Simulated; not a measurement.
The calculation used DFT PBE, scalar-relativistic, plane waves, PAW. Settings: cutoff 420 eV, Γ-centred meshes spaced at most about 0.3 Å⁻¹, and about 0.25 Å⁻¹ or finer for metals (2π included), Gaussian smearing. No spin polarisation in the final relaxations.

All energies are static (0 K, no zero-point motion).

Two relaxed structures of AlGaAs2:

A.

```xyz
8
Lattice="5.2053 0.0000 0.0000 0.0000 10.6682 0.0000 0.0000 0.0000 2.7731" Properties=species:S:1:pos:R:3 pbc="T T T"
Al    1.3013    0.0000    0.6870
Al    3.9040    0.0000    2.0861
Ga    1.3013    5.3341    0.6847
Ga    3.9040    5.3341    2.0884
As    3.9040    8.0388    2.5204
As    1.3013    8.0388    0.2527
As    1.3013    2.6293    0.2527
As    3.9040    2.6293    2.5204
```

B.

```xyz
4
Lattice="4.6911 0.0000 0.0000 -2.3455 4.0626 0.0000 0.0000 0.0000 5.0788" Properties=species:S:1:pos:R:3 pbc="T T T"
Al    0.0000    0.0000    4.8802
Ga    0.0000    0.0000    2.3375
As    0.0000    2.7084    0.8204
As    2.3455    1.3542    0.8204
```

Question: Which form is favoured at zero pressure, and by what margin per atom?

Answer: A is lower, by 276 meV/atom. A has space group Pmma (No. 51), 19.2 Å³/atom and no gap on its mesh; B has space group P6mm (No. 183), 24.2 Å³/atom and no gap. Counting As atoms around Al and Ga (those within 1.25 times the shortest such distance or 1.15 times the sum of covalent radii; the shortest distance is added where it is long for a bond), A has Al 2, Ga 2 and B has Al 6 from 2.9 Å, Ga 6 from 3.1 Å. The denser one is the lower, and pressure would at first widen the difference. Even the lower one lies +0.05 eV/atom against the reference forms of the elements (uncorrected), so neither is stable at this level. Both come from invented guesses. A third cell relaxed alike, in R3m (a Materials Project cell), lies 0.47 eV/atom below the lower of the two.

Cells relaxed within their symmetry can be saddle points.

A is preferred over B, but both are poor arrangements for a III-V compound. With an average of four valence electrons per atom, AlGaAs2 is best served by a tetrahedral network in which every bond joins a group 13 atom to arsenic, filling the bonding states and leaving the antibonding ones empty. Both guesses instead place like atoms side by side in arsenic layers and metal layers or chains, and their metal–arsenic contacts are longer than normal bonds. This loses much of the polar covalent bonding and suits the absence of a gap, in contrast to the known semiconducting alloy.

The six arsenic neighbours in B don't compensate, because they are distant and weakly bound; A probably gains from its shorter metal–arsenic contacts and denser packing. The much lower R3m cell is probably an ordered zinc-blende variant, which would restore the tetrahedral bonding. Its advantage over these two forms doesn't show whether such ordering is favoured over a random alloy or separation into AlAs and GaAs.

Run times: 3 of the runs behind this (PBE cell relaxation; inputs of 4 to 8 atoms) needed 70 s to 2.3 min of wall time each, on one thread of Intel Xeon Platinum 8559C (Emerald Rapids). Launch command: `dft run input.yaml --threads 1 --pin off --max-ram 2560MiB --backend cpu --events-out ev --progress --plain --runs-dir out`. The hosts were shared, and the program was a development build.
